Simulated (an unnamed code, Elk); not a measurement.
What DFT gives for ZnS (F-43m)

Conventional cell: a = 5.356 Å, b = 5.356 Å, c = 5.356 Å, α = 90.00°, β = 90.00°, γ = 90.00°. Zn (atom 1) has 4 S at 2.32 Å as nearest neighbours. Around S (atom 2) lie 4 Zn at 2.32 Å.

The unnamed code runs use the cell relaxed by PAW under their functional, Elk runs the cell as listed.

Task: What are its gap and electron mass? (PBEsol, all-electron LAPW in the unnamed code, scalar-relativistic; a = 5.356 Å; k mesh 8×8×8, fixed occupations, basis error target 1 meV/atom)

Result: Kohn-Sham band edges (the gap between refined extrema, the direct gap on the fine mesh): gap = 2.09 eV, least direct gap = 2.09 eV, electron conductivity mass = 0.167 mₑ, ε∞ without local fields (PAW) = 6.52.

Task: How far does TB-mBJ open the gap? (TB-mBJ, all-electron APW+lo in Elk 11.2.3 with local patches, scalar-relativistic; a = 5.404 Å; k mesh 16×16×16, Fermi-Dirac smearing of 0.027 eV, RKmax 7.5; semilocal: PBEsol on 16×16×16)

Result: Kohn-Sham gaps on a k mesh: semilocal gap = 1.97 eV, TB-mBJ gap = 3.76 eV, c = 1.28.

Task: How stiff is it? (PBEsol, all-electron LAPW in the unnamed code, scalar-relativistic; a = 5.356 Å; k mesh 8×8×8, strains of ±0.008, fixed occupations, basis error target 0.5 meV/atom)

Result: Elastic moduli (Hill averages, relaxed ions; θ_D from sound speeds over directions): B = 79.1 GPa, G = 34.8 GPa, C11 = 107 GPa, C44 = 48.5 GPa, ν = 0.308, θ_D = 353 K.

Task: How does it vibrate? (PBEsol, all-electron LAPW in the unnamed code, scalar-relativistic; a = 5.356 Å; k mesh 8×8×8, fixed occupations, basis error target 1 meV/atom; q mesh 2×2×2)

Result: Harmonic phonons by finite displacements (no LO-TO term; negative means unstable): highest mode = 335 cm⁻¹, lowest at L = 69.7 cm⁻¹, lowest at X = 89.6 cm⁻¹, highest at Γ = 279 cm⁻¹.

Task: How does it screen a field? (PBEsol, PAW on the unnamed code's default frozen-core files (fitted under PBE), scalar-relativistic; a = 5.356 Å; k mesh 8×8×8, fixed occupations, cutoff 420 eV)

Result: Dielectric response and Born charges by linear response (direction means): ε∞ = 6.09, largest |Z*| = 1.95 e, ε₀ = 9.0.

Task: How much do local fields and the kernel change ε∞?

Result: From 6.52 (independent particles) to 6.09 (linear response), -7 %. The two sums use different k meshes, so a part of a few per cent can be the mesh's.

Keep in mind: semilocal gaps are low, and light masses and ε∞ follow the gap (band edges); an audit marked the listed cell as up to 0.3 per cent off later refinements (TB-mBJ); TB-mBJ has no energy functional, levels alone carry meaning (TB-mBJ); constants at zero field, no piezoelectric stiffening (moduli); frozen-core PAW files fitted under PBE, their cores solved anew for the functional of the run (field response); zone-boundary modes aren't tested (field response); field response not resolved by the mesh (field response); semilocal gaps are low, so ε∞ comes out large.

Run times: wall time, on one thread of various AMD EPYC and Arm Neoverse processors: PBEsol band structure in the unnamed code (2 runs, 2 atoms), 41 to 72 s each; PBEsol elastic-constant run in the unnamed code (2 atoms), 69 s; PBEsol phonon run in the unnamed code (2 runs), 50 s to 19 min each. The times give a sense of scale. The hosts were shared, so the times are rough. The unnamed code was a development build.
